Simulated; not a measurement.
FePbO3:

```
CELL_PARAMETERS angstrom
3.94754 0.00000 0.00000
0.00000 3.94754 0.00000
0.00000 0.00000 3.94754
ATOMIC_POSITIONS crystal
Pb 0.00000 0.00000 0.00000
Fe 0.50000 0.50000 0.50000
O 0.00000 0.50000 0.50000
O 0.50000 0.00000 0.50000
O 0.50000 0.50000 0.00000
```

Measurements of this composition are mostly on another form, of space group No. 63.

- Program: an electronic-structure code
- Task: relaxation of cell and atoms
- Functional: r2SCAN
- Potentials or basis: built-in PAW
- Cutoff: 500 eV (not typed: the program's choice for these potentials)
- k mesh: 5 × 5 × 5
- Occupations: fermi-dirac, width 0.05 eV
- Spin: collinear spin, ferromagnetic start
- Starting moments: [0.0, 3.0, 0.0, 0.0, 0.0] μB

At the start: volume 12.30 Å³/atom.

How do energy, volume and symmetry change on relaxing?

It ends after 5 steps and the volume is 11.54 Å³/atom (-6.2 %); space group Pm-3m (No. 221, to 0.05 Å); moment 3.98 μB per cell.

Step by step:
| step | energy change (eV) | largest force (eV/Å) | volume (Å³) |
| --- | --- | --- | --- |
| 1 | 0.0000 | 0.0000 | 61.51 |
| 2 | -0.1194 | 0.0000 | 58.35 |
| 3 | -0.1236 | 0.0000 | 57.64 |
| 4 | -0.1236 | 0.0000 | 57.70 |
| 5 | -0.1207 | 0.0000 | 57.70 |

Final structure:
```cif
data_structure
_symmetry_space_group_name_H-M 'P 1'
_symmetry_Int_Tables_number 1
_cell_length_a 3.8642
_cell_length_b 3.8642
_cell_length_c 3.8642
_cell_angle_alpha 90.000
_cell_angle_beta 90.000
_cell_angle_gamma 90.000
_cell_volume 57.70
loop_
_atom_site_label
_atom_site_type_symbol
_atom_site_fract_x
_atom_site_fract_y
_atom_site_fract_z
_atom_site_occupancy
Pb1 Pb 0.00000 0.00000 0.00000 1
Fe1 Fe 0.50000 0.50000 0.50000 1
O1 O 0.00000 0.50000 0.50000 1
O2 O 0.50000 0.00000 0.50000 1
O3 O 0.50000 0.50000 0.00000 1
```

Caveat: the magnetic or orbital state may not be the lowest; the plane-wave basis is chosen anew once the cell has moved, so the energies of steps on either side of that aren't comparable; a cell with one magnetic atom can't hold antiferromagnetic order, which such compounds often take; the PAW data sets come from PBE, with cores solved anew for the run's functional, which leaves a small shift of forces and pressure.

Timing: a run of the r2SCAN cell relaxation behind this (5 atoms in its input) took 29 s (wall time) on 2 threads of Arm Neoverse V1, with a peak memory of 0.49 GiB. The command was `dft run input.yaml --threads 2 --pin off --max-ram 5632MiB --backend cpu --events-out ev --progress --plain --runs-dir out`. The host was shared, and the program was a development build.
